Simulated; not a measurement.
All cells below were computed with PBE (plane-wave PAW, no spin polarisation, atoms fixed as given).

Question: Which of them gave these results: no gap, pressure 2.0 GPa, largest force 0.00 eV/Å, largest positive Bader charge +1.61 e?
A.
BaTiO3 (420 eV, 6×6×6 mesh on the cell that ran, as a rule the primitive one, gaussian 0.0863 eV)
```cif
data_structure
_symmetry_space_group_name_H-M 'Pm-3m'
_symmetry_Int_Tables_number 221
_cell_length_a 4.0310
_cell_length_b 4.0310
_cell_length_c 4.0310
_cell_angle_alpha 90.000
_cell_angle_beta 90.000
_cell_angle_gamma 90.000
_cell_volume 65.50
loop_
_atom_site_label
_atom_site_type_symbol
_atom_site_symmetry_multiplicity
_atom_site_Wyckoff_symbol
_atom_site_fract_x
_atom_site_fract_y
_atom_site_fract_z
_atom_site_occupancy
Ba1 Ba 1 a 0.00000 0.00000 0.00000 1
O1 O 3 c 0.50000 0.50000 0.00000 1
Ti1 Ti 1 b 0.50000 0.50000 0.50000 1
```
B.
LuPd3 (420 eV, 8×8×8 mesh on the cell that ran, as a rule the primitive one, fermi-dirac 0.1 eV)
```cif
data_structure
_symmetry_space_group_name_H-M 'Pm-3m'
_symmetry_Int_Tables_number 221
_cell_length_a 4.0691
_cell_length_b 4.0691
_cell_length_c 4.0691
_cell_angle_alpha 90.000
_cell_angle_beta 90.000
_cell_angle_gamma 90.000
_cell_volume 67.38
loop_
_atom_site_label
_atom_site_type_symbol
_atom_site_symmetry_multiplicity
_atom_site_Wyckoff_symbol
_atom_site_fract_x
_atom_site_fract_y
_atom_site_fract_z
_atom_site_occupancy
Lu1 Lu 1 a 0.00000 0.00000 0.00000 1
Pd1 Pd 3 c 0.00000 0.50000 0.50000 1
```
C.
Ag (420 eV, 13×13×7 mesh on the cell that ran, as a rule the primitive one, methfessel-paxton 0.1053 eV)
Space group P6_3/mmc (No. 194). a = 3.027 Å, b = 3.027 Å, c = 4.823 Å, α = 90.00°, β = 90.00°, γ = 120.00°
```
atom  site  symmetry       x       y       z
  Ag    2c      -6m2  0.3333  0.6667  0.2500
```

Answer: B. The others gave Ag: no gap, -5.1 GPa; BaTiO3: gap 1.76 eV, -1.4 GPa.

Origins: Ag, a known structure type with other elements, at an estimated volume; LuPd3, a database entry at a rescaled volume; BaTiO3, a database entry at a rescaled volume.

Run times: 3 timed runs behind this (inputs of 2 to 5 atoms) took 12 to 33 s of wall time each, on one thread (processor not recorded). The program was a development build.
